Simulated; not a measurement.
Ti2O: the effect of functional

Crystal: Ti2O.

```xyz
3
Lattice="2.9578 0.0000 0.0000 -1.4789 2.5615 0.0000 0.0000 0.0000 4.7750" Properties=species:S:1:pos:R:3 pbc="T T T"
Ti    0.0000    1.7077    3.4440
Ti    1.4789    0.8538    1.3310
O     0.0000    0.0000    0.0000
```

The cell isn't the ideal one: volume scaled by 1.04.

Alike in all runs:

| Item | Value |
| --- | --- |
| Program | unnamed code |
| Task | single point |
| Potentials or basis | all-electron LAPW, scalar-relativistic |
| Basis error allowed | 0.002 eV/atom |
| k mesh | 10 × 10 × 6 |
| Occupations | fermi-dirac, width 0.05 eV |
| Spin | no spin polarisation |

Q: One run gave: pressure -3.4 GPa; largest force 1.29 eV/Å. Which functional did it use?
A. r2SCAN
B. PBEsol
C. LDA

A: B.

```csv
functional,cutoff,pressure (GPa),largest force (eV/Å)
LDA,309 eV (chosen from the basis error),-9.2,1.41
PBEsol,311 eV (chosen from the basis error),-3.4,1.29
r2SCAN,311 eV (chosen from the basis error),0.4,1.02
```

Caveats: forces of over 1 eV/Å show positions far from the minimum, so gaps and moduli don't describe the material at rest.

Wall-clock times with 3 atoms in the input: LDA single point, 13 s; r2SCAN single point, 14 s; PBEsol single point, 15 s. They ran on 2 threads of Arm Neoverse V1. This isn't a like-for-like benchmark. The hosts were shared, so the times are rough. The program was a development build.
